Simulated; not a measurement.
# NaFeO2: a trial structure relaxed

Where does NaFeO2 go from the start given, structure listed in a database for this formula (R-3m, No. 166)?

Method: DFT PBE, scalar-relativistic, plane waves, PAW.

## (1) The system as given

Symmetry: R-3m, No. 166, trigonal system. Conventional cell: a = 3.018 Å, b = 3.018 Å, c = 16.011 Å, α = 90.00°, β = 90.00°, γ = 120.00°. Around Na (site symmetry -3m) lie 6 O at 2.35 Å. Fe (site symmetry -3m) has 6 O at 2.06 Å in its first shell of neighbours. O (site symmetry 3m) has 3 Fe at 2.06 Å and 3 Na at 2.35 Å in its first shell of neighbours.

As a file:

```cif
data_structure
_symmetry_space_group_name_H-M 'R-3m:H'
_symmetry_Int_Tables_number 166
_cell_length_a 3.0180
_cell_length_b 3.0180
_cell_length_c 16.0112
_cell_angle_alpha 90.000
_cell_angle_beta 90.000
_cell_angle_gamma 120.000
_cell_volume 126.30
loop_
_atom_site_label
_atom_site_type_symbol
_atom_site_symmetry_multiplicity
_atom_site_Wyckoff_symbol
_atom_site_fract_x
_atom_site_fract_y
_atom_site_fract_z
_atom_site_occupancy
Na1 Na 3 a 0.00000 0.00000 0.00000 1
Fe1 Fe 3 b 0.33333 0.66667 0.16667 1
O1 O 6 c 0.66667 0.33333 0.09847 1
```

## (2) A first look at the start

input.yaml

```yaml
crystal:
  lattice:
    - [1.5090029946, 0.8712232851, 5.337054717]
    - [-1.5090029946, 0.8712232851, 5.337054717]
    - [0.0, -1.7424465702, 5.337054717]
  atoms:
    - { symbol: Na, position: [0.0, 0.0, 0.0] }
    - { symbol: Fe, position: [0.5, 0.5, 0.5], spin: 4.0 }
    - { symbol: O, position: [0.76513884, 0.76513884, 0.76513884] }
    - { symbol: O, position: [0.23486116, 0.23486116, 0.23486116] }
basis:
  ecutwfc: 420
kpoints:
  mp_grid: { grid: [6, 6, 6] }
hamiltonian:
  xc: pbe
scf:
  occupations: { method: gaussian, width: 0.1 }
  lower_state_search: "off"
output:
  forces: true
  stress: true
  eigenvalues: true
  populations: true
magnetization:
  spin_polarized: true
```

On the command line:

```console
dft run input.yaml --threads 1 --pin off --max-ram 2560MiB --backend cpu --events-out ev --progress --plain --runs-dir out
```

Log, cut to the lines that bear on the results:

```text
[...]
SCF converged after 14 iterations
Magnetization: 4.8115 μB (20.9057 up, 16.0943 down)
Absolute magnetization: 4.8168 μB (∫|ρ↑−ρ↓|, with the PAW one-centre terms)
Spin contamination: 0.0123 ħ² per cell (⟨S²⟩ above its minimum at these occupations)
Per-site moments (μB) at R_I (Å): [(0.00932684383135842, 0.9693274560730557), (3.7406944952946994, 0.8482174815216406), (0.34633126648533274, 0.8482174815216406), (0.3463312664853325, 0.8482174815216408)]
Free energy (F): -7102.200560 eV
[...]
E sigma→0 (E₀):  -7102.194712 eV
Entropy (-TS):   -0.011696 eV (-2.924 meV/atom)
Fermi energy:    9.608930 eV
[...]
--- Forces (eV/Å), atoms counted from 1 ---
  atom   1  Na     0.00000000     0.00000000     0.00000000
  atom   2  Fe     0.00000000     0.00000000    -0.00000000
  atom   3  O     -0.00000000    -0.00000000    -0.15169520
  atom   4  O      0.00000000     0.00000000     0.15169520
[...]
--- Stress (GPa, compression-positive) ---
        4.878871       0.000000       0.000000
        0.000000       4.878871       0.000000
        0.000000       0.000000       5.313910
  P = ⅓ Tr σ = 5.0239 GPa (50.239 kbar)
--- Band table (eV; the first three rows and the last of 64) ---
  k-point 0 ↑: bands = ["-81.0914", "-47.0715", "-47.0715", "-47.0629", "-41.0375", "-13.0371", "-12.8842", "-12.8842", "-9.5361", "-8.1542", "2.8593", "3.7511", "3.7511", "5.6085", "5.6085", "6.8085", "7.3189", "7.5166", "7.5166", "9.6327", "9.6327", "12.6403", "16.4314", "18.6615", "25.1260"]
[...]
--- Löwdin populations: 4 sites ---
  site symbol       q [e]    m [muB]
     0     Na      8.2744     0.0134
     1     Fe     14.5539     3.8619
     2      O      6.9948     0.4609
     3      O      6.9948     0.4609
  spilling = 0.004924 (of n_electrons = 37.000000)
```

It took 6.7 s on 1 thread of Arm Neoverse V2, shared host; peak memory 0.34 GiB.

By site:

```tsv
atom	moment in the atom's sphere (μB)	Löwdin electrons
Na1	0.01	8.27
Fe2	3.74	14.55
O3	0.35	6.99
O4	0.35	6.99
```

The Löwdin counts miss 0.18 of the 37 electrons, which the atomic orbitals do not span, so they are no charges.

From the probe: pressure 5.0 GPa, largest force 0.15 eV/Å, gap on this mesh none (metal). Stress or forces are large, so a loose relaxation on a coarse mesh comes first.

## (3) A loose first relaxation

input.yaml, as its differences from that of step 2:

```diff
@@ -7,5 +7,5 @@
     - { symbol: Na, position: [0.0, 0.0, 0.0] }
-    - { symbol: Fe, position: [0.5, 0.5, 0.5], spin: 4.0 }
-    - { symbol: O, position: [0.76513884, 0.76513884, 0.76513884] }
-    - { symbol: O, position: [0.23486116, 0.23486116, 0.23486116] }
+    - { symbol: Fe, position: [0.5, 0.5, 0.5], spin: 4.11 }
+    - { symbol: O, position: [0.76513884, 0.76513884, 0.76513884], spin: 0.38 }
+    - { symbol: O, position: [0.23486116, 0.23486116, 0.23486116], spin: 0.38 }
 basis:
@@ -26 +26,6 @@
   spin_polarized: true
+relax:
+  adjacent_minimum: "off"
+  f_tol: 0.04
+  max_steps: 70
+  cell: { stress_tol: 0.4 }
```

On the command line:

```console
dft run input.yaml --threads 1 --pin off --max-ram 2560MiB --backend cpu --events-out ev --progress --plain --runs-dir out
```

Log:

```text
Warning: RAYON_NUM_THREADS=1 ignored (pool sized by the plan → 1); use --threads N
basis.fft_grid_basis auto: the FFT boxes are laid along the combinations [[1, 0, -1], [0, 1, -1], [0, 0, 1]] of the cell's own vectors, 3.018, 3.018 and 5.614 Å long. The dense box has 24×24×40 points. Along the cell's own vectors, as sized, it would have 40×40×40, 2.78 times as many. Of the 12 symmetry operations that the crystal satisfies within crystal.symmetry.tolerance (time reversal apart; of a slab, those that keep its plane) the dense box along the cell's own vectors carries 12, and the one as laid loses 8 of those. basis.fft_grid_basis: typed keeps the cell's own vectors: state it where this run's energies or levels are differenced outside the engine with another run's, or held beside a run that keeps those vectors.
Engine: dft, aarch64-unknown-linux-gnu
Pseudopotentials: kind: paw
Pseudopotential: Na, paw, valence charge 9, recommended cutoff 420 eV (normal), Na.paw
Pseudopotential: Fe, paw, valence charge 16, recommended cutoff 420 eV (normal), Fe.paw
Pseudopotential: O, paw, valence charge 6, recommended cutoff 420 eV (normal), O.paw
Functional definition: PBE
  parameter kappa = 0.804
  parameter beta = 0.06672455060314922
  exchange = pbe_x(kappa = kappa, mu = beta*pi^2/3)
  correlation = pbe_c(beta = beta)
Crystal: 4 atoms, lattice volume = 42.099 Å³
Basis set: ecut = 420 eV, 809 PW (Γ), FFT grids on a1−a3, a2−a3, a3, exchange–correlation on 48×48×80 points (8 copies of the dense FFT grid, shifted against one another)
Bands: 26, of which v1, the nominal top of the filled ones, is band 19 counted from 1 (18 counted from 0)
Symmetry: 12 space group operations
Space group: R-3m (ITA 166), of the structure as read, at distance tolerance 3.5e-5 Å
Magnetic group: BNS 166.97 (UNI 1327), of the structure as read, at distance tolerance 3.5e-5 Å
k-points: 32 of 216
Non-local potential: Na, projectors of the file, l = 0: 3, l = 1: 2, l = 2: 1
Non-local potential: Fe, projectors of the file, l = 0: 3, l = 1: 2, l = 2: 3, l = 3: 1
Non-local potential: O, projectors of the file, l = 0: 2, l = 1: 2, l = 2: 1
PAW form: soft (Blöchl's): semilocal exchange-correlation on the pseudo side does not see the compensation charge
PAW one-centre angular grid: Na, 110 points (default); XC on 64 Gauss nodes
PAW one-centre angular grid: Fe, 590 points (default); XC on 64 Gauss nodes
PAW one-centre angular grid: O, 110 points (default); XC on 64 Gauss nodes
Initial density: superposition of atomic densities (chi_scale 0.1, normalization cell, long waves kept (reshape's long-wave potential 0.11 eV rms))
Starting moments: Σ|m| = 4.87 μB on 3 of 4 sites
Initial wavefunctions: pseudopotential atomic-orbital guess
Functional: x = pbe(κ = 0.804, μ = 0.2195149727645171), c = pbe(β = 0.06672455060314922)
SCF iter   1: F=—  HF=-7103.303132 eV  |F-HF|=—  |Δ(HF+E_count)|=         —  Δρ=1.51e-1 (↑6.85e-2 ↓1.51e-1)  dr2=1.27e1  dr2_m=1.81e0  M=3.095 μB ∫|m|=3.096 μB  β_m=0.30  ethr=3.10e-3  ⟨swp⟩=5.4  Hψ=6334  notcnv=0
preconditioner: auto → Kerker (q_TF=auto, 2.670 Å⁻¹)  [metal: Δε(μ)=0.032 eV  Ē_g=17.588 eV  σ=0.100 eV  W_gap=0.18  n_scr=16 (ndim 8)  ℏωp=29.7 eV  f_vac=0.000  D(μ)=4.35/eV (n_scr^D=48)]
spin=Collinear: Kerker preconditioning applied to the charge; magnetization (m = ρ↑ − ρ↓) channel mixes plain (no charge-response kernel on spin).
SCF iter   2: F=—  HF=-7102.485494 eV  |F-HF|=—  |Δ(HF+E_count)|=   8.18e-1  Δρ=8.45e-2 (↑3.71e-2 ↓8.45e-2)  dr2=3.45e0  dr2_m=9.52e-1  M=4.841 μB ∫|m|=4.841 μB  β_m=0.30  ethr=3.10e-3  ⟨swp⟩=3.0  Hψ=3916  notcnv=0  defer=122
SCF iter   3: F=—  HF=-7102.332588 eV  |F-HF|=—  |Δ(HF+E_count)|=   1.53e-1  Δρ=4.75e-2 (↑2.73e-2 ↓4.75e-2)  dr2=1.43e0  dr2_m=3.53e-1  M=4.767 μB ∫|m|=4.767 μB  β_m=0.30  ethr=3.10e-3  ⟨swp⟩=2.0  Hψ=2556  notcnv=0  defer=162
SCF iter   4: F=—  HF=-7102.495603 eV  |F-HF|=—  |Δ(HF+E_count)|=   1.63e-1  Δρ=5.84e-2 (↑3.17e-2 ↓5.84e-2)  dr2=2.45e0  dr2_m=1.74e-1  M=3.992 μB ∫|m|=3.994 μB  β_m=0.30  ethr=3.10e-3  ⟨swp⟩=2.8  Hψ=3396  notcnv=0  defer=168
SCF iter   5: F=—  HF=-7102.274407 eV  |F-HF|=—  |Δ(HF+E_count)|=   2.21e-1  Δρ=4.75e-2 (↑2.04e-2 ↓4.75e-2)  dr2=8.00e-1  dr2_m=3.60e-1  M=4.813 μB ∫|m|=4.813 μB  β_m=1.00  ethr=3.10e-3  ⟨swp⟩=3.0  Hψ=2960  notcnv=0  defer=159
SCF iter   6: F=—  HF=-7102.152735 eV  |F-HF|=—  |Δ(HF+E_count)|=   1.22e-1  Δρ=1.70e-2 (↑1.50e-2 ↓1.70e-2)  dr2=4.38e-1  dr2_m=8.42e-3  M=4.909 μB ∫|m|=4.910 μB  β_m=1.00  ethr=2.16e-3  ⟨swp⟩=2.0  Hψ=2365  notcnv=0  defer=168
SCF iter   7: F=—  HF=-7102.132652 eV  |F-HF|=—  |Δ(HF+E_count)|=   2.01e-2  Δρ=9.86e-3 (↑9.86e-3 ↓5.00e-3)  dr2=3.04e-2  dr2_m=1.71e-2  M=4.817 μB ∫|m|=4.820 μB  β_m=0.30  ethr=1.18e-3  ⟨swp⟩=2.0  Hψ=1834  notcnv=0  defer=168
Mixer restart at iter 7: flushing history
spin-set hold released at iteration 7 (site moments contracting): the magnetisation degrees of freedom join the quasi-Newton model from the next iteration; the mixer history was flushed
SCF iter   8: F=—  HF=-7102.164267 eV  |F-HF|=—  |Δ(HF+E_count)|=   3.16e-2  Δρ=9.21e-3 (↑6.53e-3 ↓9.21e-3)  dr2=7.30e-3  dr2_m=2.23e-2  M=4.766 μB ∫|m|=4.769 μB  β_m=0.48  ethr=8.22e-5  ⟨swp⟩=2.2  Hψ=2272  notcnv=0  defer=168
SCF iter   9: F=—  HF=-7102.189696 eV  |F-HF|=—  |Δ(HF+E_count)|=   2.54e-2  Δρ=3.56e-3 (↑3.43e-3 ↓3.56e-3)  dr2=3.84e-3  dr2_m=3.95e-3  M=4.789 μB ∫|m|=4.793 μB  β_m=0.70  ethr=1.97e-5  ⟨swp⟩=2.3  Hψ=2765  notcnv=0  defer=168
SCF iter  10: F=—  HF=-7102.200496 eV  |F-HF|=—  |Δ(HF+E_count)|=   1.08e-2  Δρ=1.19e-3 (↑1.19e-3 ↓1.11e-3)  dr2=1.27e-3  dr2_m=3.89e-4  M=4.805 μB ∫|m|=4.809 μB  β_m=0.85  ethr=1.04e-5  ⟨swp⟩=2.0  Hψ=2786  notcnv=0  defer=168
SCF iter  11: F=—  HF=-7102.200707 eV  |F-HF|=—  |Δ(HF+E_count)|=   2.11e-4  Δρ=1.31e-3 (↑6.14e-4 ↓1.31e-3)  dr2=1.21e-3  dr2_m=2.22e-4  M=4.818 μB ∫|m|=4.823 μB  β_m=0.90  ethr=3.42e-6  ⟨swp⟩=2.2  Hψ=2123  notcnv=0  defer=168
SCF iter  12: F=—  HF=-7102.200591 eV  |F-HF|=—  |Δ(HF+E_count)|=   1.15e-4  Δρ=3.53e-4 (↑1.72e-4 ↓3.53e-4)  dr2=2.11e-4  dr2_m=5.85e-6  M=4.817 μB ∫|m|=4.822 μB  β_m=0.91  ethr=3.28e-6  ⟨swp⟩=1.1  Hψ=1553  notcnv=0  defer=168
SCF iter  13: F=—  HF=-7102.200564 eV  |F-HF|=—  |Δ(HF+E_count)|=   2.78e-5  Δρ=4.33e-4 (↑2.21e-4 ↓4.33e-4)  dr2=6.72e-5  dr2_m=2.89e-5  M=4.811 μB ∫|m|=4.817 μB  β_m=0.96  ethr=5.70e-7  ⟨swp⟩=2.2  Hψ=2085  notcnv=0  defer=168
SCF iter  14: F=—  HF=-7102.200567 eV  |F-HF|=—  |Δ(HF+E_count)|=   3.03e-6  Δρ=2.35e-4 (↑8.79e-5 ↓2.35e-4)  dr2=2.48e-5  dr2_m=4.31e-6  M=4.811 μB ∫|m|=4.816 μB  β_m=0.77  ethr=1.82e-7  ⟨swp⟩=1.2  Hψ=1665  notcnv=0  defer=168
SCF iter  15: F=—  HF=-7102.200560 eV  |F-HF|=—  |Δ(HF+E_count)|=   6.51e-6  Δρ=2.73e-5 (↑2.73e-5 ↓1.97e-5)  dr2=4.75e-7  dr2_m=1.20e-7  M=4.812 μB ∫|m|=4.817 μB  β_m=0.89  ethr=6.71e-8  ⟨swp⟩=2.0  Hψ=2458  notcnv=0  defer=168
SCF iter  16: F=-7102.200560 eV  HF=-7102.200560 eV  |F-HF|=6.71e-10  |Δ(HF+E_count)|=   4.03e-8  Δρ=5.90e-6 (↑5.90e-6 ↓5.24e-6)  dr2=2.48e-8  dr2_m=5.85e-9  M=4.811 μB ∫|m|=4.817 μB  ethr=2.70e-10  ⟨swp⟩=7.7  Hψ=7455  notcnv=0
SCF 1 converged in 16 iterations: F = -7102.200560 eV  dr2 = 2.48e-8
relax step   1: F+E_penalty+E_count = -7102.20056001 eV  Δ(F+E_penalty+E_count) = +0.000e0 eV  max|allowed force component| = 1.518e-1 eV/Å  Δτ_max = 0.0000 Å  P = +5.025 GPa  Ω = 42.099 Å³  (16 SCF iters, dr2 threshold 1.00e-7 eV, accepted)
[... 17 lines left out ...]
relax step   2: F+E_penalty+E_count = -7102.21640237 eV  Δ(F+E_penalty+E_count) = -1.584e-2 eV  max|allowed force component| = 5.764e-2 eV/Å  Δτ_max = 0.0024 Å  P = +2.318 GPa  Ω = 42.942 Å³  energy of the carried Pulay correction = -3.001e-3 eV  (8 SCF iters, dr2 threshold 4.00e-7 eV, accepted)
[... 13 lines left out ...]
relax step   3: F+E_penalty+E_count = -7102.21905331 eV  Δ(F+E_penalty+E_count) = -2.651e-3 eV  max|allowed force component| = 3.347e-3 eV/Å  Δτ_max = 0.0037 Å  P = +0.016 GPa  Ω = 43.717 Å³  energy of the carried Pulay correction = -5.707e-3 eV  (7 SCF iters, dr2 threshold 4.00e-7 eV, accepted)
[... 12 lines left out ...]
relax step   4: F+E_penalty+E_count = -7102.22594098 eV  Δ(F+E_penalty+E_count) = -6.888e-3 eV  max|allowed force component| = 2.427e-3 eV/Å  Δτ_max = 0.0000 Å  P = +0.277 GPa  Ω = 43.717 Å³  stress off target by 4.54e-1 GPa  SCF on the basis re-selected at this cell (its energy is not comparable with the rows above)  (7 SCF iters)
[... 11 lines left out ...]
relax step   5: F+E_penalty+E_count = -7102.22561367 eV  Δ(F+E_penalty+E_count) = +3.273e-4 eV  max|allowed force component| = 1.841e-2 eV/Å  Δτ_max = 0.0025 Å  P = +0.034 GPa  Ω = 43.842 Å³  energy of the carried Pulay correction = -4.447e-4 eV  (5 SCF iters, dr2 threshold 4.00e-7 eV, accepted)
[... 11 lines left out ...]
relax step   6: F+E_penalty+E_count = -7102.22615710 eV  Δ(F+E_penalty+E_count) = -5.434e-4 eV  max|allowed force component| = 1.849e-2 eV/Å  Δτ_max = 0.0000 Å  P = +0.042 GPa  Ω = 43.842 Å³  stress off target by 5.48e-2 GPa  SCF on the basis re-selected at this cell (its energy is not comparable with the rows above)  (7 SCF iters)
basis re-selected at this cell: Δ(F+E_penalty+E_count) = -5.434e-4 eV, ΔP = +0.008 GPa vs the last step (what re-selecting the basis moved, of the pressure what is left beyond the Pulay correction that the steps carried, after the strain that the cell walked since its last selection, with what the two solves' SCF thresholds leave and, on support functions, any second-order correction that the steps lacked; it is no measure of the basis error at this ecutwfc). This SCF's stress stands 5.48e-2 GPa from its target on what of the cell is left free (relax.cell.stress_tol is 4.00e-1 GPa) and its largest allowed force component is 1.85e-2 eV/Å (relax.f_tol is 4.00e-2 eV/Å): within both
SCF converged after 7 iterations
Magnetization: 4.9069 μB (20.9534 up, 16.0466 down)
Absolute magnetization: 4.9127 μB (∫|ρ↑−ρ↓|, with the PAW one-centre terms)
Spin contamination: 0.0086 ħ² per cell (⟨S²⟩ above its minimum at these occupations)
Per-site moments (μB) at R_I (Å): [(0.009119920031408938, 0.9855635029547398), (3.8019964239975024, 0.857613405267797), (0.3656328590400157, 0.857613405267797), (0.36563285904001536, 0.8576134052677974)]
Free energy (F): -7102.226157 eV
Harris-Foulkes:  -7102.226157 eV  (|F-HF|=3.91e-10)
Internal energy: -7102.219007 eV  (E = F + TS)
E sigma→0 (E₀):  -7102.222582 eV
Entropy (-TS):   -0.007151 eV (-1.788 meV/atom)
Fermi energy:    8.993813 eV
--- Per-component energies (eV) ---
  E_band       = -537.045508
  E_kinetic    = 806.414028
  E_local      = -4580.498488  (includes V_loc(G=0)·N_el)
  E_nonlocal   = 438.257326
  E_hartree    = 1797.246610
  E_xc         = -301.774847
  E_vxc        = -386.583594  (∫ρ·V_xc dr)
  E_paw        = -1946.216862  (= ΣΔE_a)
  E_vpaw       = -409.132359  (= ΣTr[D̂ρ^β])
  E_aug_tail   = 0.005293  (compensation charges beyond the density's cutoff)
  E_ewald      = -3315.652066
  E_smearing   = -0.007151  (= −TS)
  E_closure    = 0.000000  (closes the sum)
  Σ components = -7102.226157   (vs F -7102.226157, Δ=0.00e0)
--- Forces (eV/Å), atoms counted from 1 ---
  atom   1  Na    -0.00000000     0.00000000     0.00000000
  atom   2  Fe     0.00000000    -0.00000000     0.00000000
  atom   3  O      0.00000000     0.00000000    -0.01849066
  atom   4  O      0.00000000    -0.00000000     0.01849066
  max |Σ_I F_I| component: 5.78e-19 eV/Å
--- Stress (GPa, compression-positive) ---
        0.035954       0.000000      -0.000000
        0.000000       0.035954      -0.000000
       -0.000000      -0.000000       0.054832
  P = ⅓ Tr σ = 0.0422 GPa (0.422 kbar)
--- Band table (eV; the first three rows and the last of 64) ---
  k-point 0 ↑: bands = ["-81.7531", "-47.7447", "-47.7179", "-47.7179", "-41.6644", "-13.6331", "-13.5217", "-13.5217", "-9.8663", "-8.5958", "2.4712", "3.2895", "3.2895", "4.9712", "4.9712", "6.1639", "6.8236", "7.0238", "7.0238", "8.9754", "8.9754", "11.8107", "15.6853", "17.7153", "24.2365", "24.2365"]
[... 3 lines left out ...]
--- Relaxed structure (4 steps of the walk, 4 accepted, 2 SCFs on fresh bases) ---
  F+E_penalty+E_count = -7102.22615710 eV   max|allowed force component| = 1.849e-2 eV/Å   (the final SCF, on the basis selected at the relaxed cell)
  cell:  # Å, volume = 43.8419 Å³
    - [1.5269461190093196, 0.8815827528480848, 5.428146870994016]
    - [-1.5269461190093196, 0.8815827528480848, 5.428146870994016]
    - [-3.215609568725445e-35, -1.7631655056961697, 5.428146870994016]
  atoms:
    - { symbol: Na, position: [-2.7086154692075602e-20, -2.7086154692075647e-20, -2.7086154692075638e-20] }
    - { symbol: Fe, position: [0.4999999999999999, 0.4999999999999999, 0.4999999999999999] }
    - { symbol: O, position: [0.7656796116579594, 0.7656796116579594, 0.7656796116579594] }
    - { symbol: O, position: [0.23432038834204047, 0.23432038834204047, 0.23432038834204047] }
--- Löwdin populations: 4 sites ---
  site symbol       q [e]    m [muB]
     0     Na      8.2761     0.0134
     1     Fe     14.5365     3.9182
     2      O      7.0001     0.4803
     3      O      7.0001     0.4803
  spilling = 0.005060 (of n_electrons = 37.000000)
```

Wall time 29 s (1 thread of Arm Neoverse V2, shared host); peak memory 0.35 GiB.

The steps of the relaxation:

| step | energy from step 1 (eV/cell) | largest force component (eV/Å) | pressure (GPa) | volume (Å³) |
| --- | --- | --- | --- | --- |
| 1 | 0.0000 | 0.1518 | 5.02 | 42.10 |
| 2 | -0.0158 | 0.0576 | 2.32 | 42.94 |
| 3 | -0.0185 | 0.0033 | 0.02 | 43.72 |
| 4 | -0.0254 | 0.0024 | 0.28 | 43.72 |
| 5 | -0.0251 | 0.0184 | 0.03 | 43.84 |
| 6 | -0.0256 | 0.0185 | 0.04 | 43.84 |

Step 1 is the start. Steps 4, 6 each repeat the geometry before them on a plane-wave basis chosen anew, so the energy can jump there without any move.

Lengths and angles in the start's conventional setting:

|  | before | after | change |
| --- | --- | --- | --- |
| a (Å) | 3.018 | 3.054 | +1.2 % |
| b (Å) | 3.018 | 3.054 | +1.2 % |
| c (Å) | 16.011 | 16.284 | +1.7 % |
| volume (Å³/atom) | 10.52 | 10.96 | +4.1 % |
| shortest distance (Å) | 2.056 | 2.079 | +1.1 % |
| space group (0.01 Å) | R-3m | R-3m | same |

The run keeps the 12 symmetry operations of the start, so it could not have lowered the symmetry.

Per atom:

```tsv
atom	moment in the atom's sphere (μB)	Löwdin electrons
Na1	0.01	8.28
Fe2	3.80	14.54
O3	0.37	7.00
O4	0.37	7.00
```

The Löwdin counts miss 0.19 of the 37 electrons, which the atomic orbitals do not span, so they are no charges.

(Part 1 of 2 ends here.)
